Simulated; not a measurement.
## Two states of KYbS2

```yaml
crystal:
  lattice:
    - [2.00498, -1.15757, 14.71790]
    - [-2.00499, 1.15758, 7.35895]
    - [2.00499, 3.47274, 0.00000]
  atoms:
    - { symbol: K, position: [0.00000, 0.00000, 0.00000] }
    - { symbol: K, position: [0.50000, 0.00000, 0.50000] }
    - { symbol: Yb, position: [0.00000, 0.50000, 0.50000] }
    - { symbol: Yb, position: [0.50000, 0.50000, 0.00000] }
    - { symbol: S, position: [0.23346, 0.23346, 0.00000] }
    - { symbol: S, position: [0.73346, 0.23346, 0.50000] }
    - { symbol: S, position: [0.26654, 0.76654, 0.50000] }
    - { symbol: S, position: [0.76654, 0.76654, 0.00000] }
```

Level: PBE; 420 eV; 3×5×5 Γ-centred mesh; fermi-dirac occupations (width 0.1 eV); the program, fixed geometry.

State A: Yb3 up, Yb4 up (collinear spin). State B: Yb3 down, Yb4 up (collinear spin).

Question: Compare the two self-consistent states.

Answer: State A is lower by 1.3 meV an atom at zero smearing; in free energy at this smearing B lies +0.6 meV an atom from A. So small a gap isn't resolved on this mesh where a state is a metal.

```json
{"state": "A", "free energy (meV/atom)": "0.0", "largest moment in a small sphere (μB)": "0.49", "net moment (μB/cell)": "1.33", "gap on mesh (eV)": "metal", "pressure (GPa)": "0.4", "largest force (eV/Å)": "0.01"}
{"state": "B", "free energy (meV/atom)": "0.6", "largest moment in a small sphere (μB)": "0.46", "net moment (μB/cell)": "0.00", "gap on mesh (eV)": "metal", "pressure (GPa)": "0.4", "largest force (eV/Å)": "0.01"}
```

Origin: a database entry at a rescaled volume. Caveats: semilocal functionals often miss the gap of such magnets; the k mesh is coarse if the cell is a metal; f shells without a U or exact exchange are poorly placed.

Run times: of two timed runs behind this (inputs of 8 atoms), the shorter took 2.6 min of wall time and the longer 3.5 min, on one thread (processor not recorded). The program was a development build.
